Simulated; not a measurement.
Runs of the program on In2Au. The structure is cubic, space group Fm-3m (No. 225). The conventional cell has a = 6.502 Å, b = 6.502 Å, c = 6.502 Å, α = 90.00°, β = 90.00°, γ = 90.00°. Around Au (site symmetry m-3m) lie 8 In at 2.82 Å. In (site symmetry -43m) has 4 Au at 2.82 Å as nearest neighbours.

```tsv
task	level	cutoff (eV)	basis error allowed	pressure (GPa)	V0 of scaled cells (Å³/atom)	B0 (GPa)
band structure	LDA	240	0.002 eV/atom	(a)	-	-
equation of state	PBEsol	-	0.001 eV/atom	-	23.44	61
band structure	PBEsol	240	0.002 eV/atom	1.5	-	-
single point	PBEsol	259	0.001 eV/atom	1.5	-	-
equation of state	LDA	-	0.002 eV/atom	-	22.65	(b)
```

Alike in all rows: potentials or basis all-electron LAPW, scalar-relativistic; no spin polarisation; cell as given; k mesh 7 × 7 × 7; smearing fermi-dirac 0.05 eV.

Question: Fill in the values left out.

Answer: (a) -0.8; (b) 70.

Not every run made on this cell is shown here.

Timing: 5 timed runs behind this (inputs of 3 atoms) took 11 to 74 s of wall time each (median 20 s), on 2 threads of Arm Neoverse V1 or Arm Neoverse V2. The hosts were shared, so the times are rough. The program was a development build.
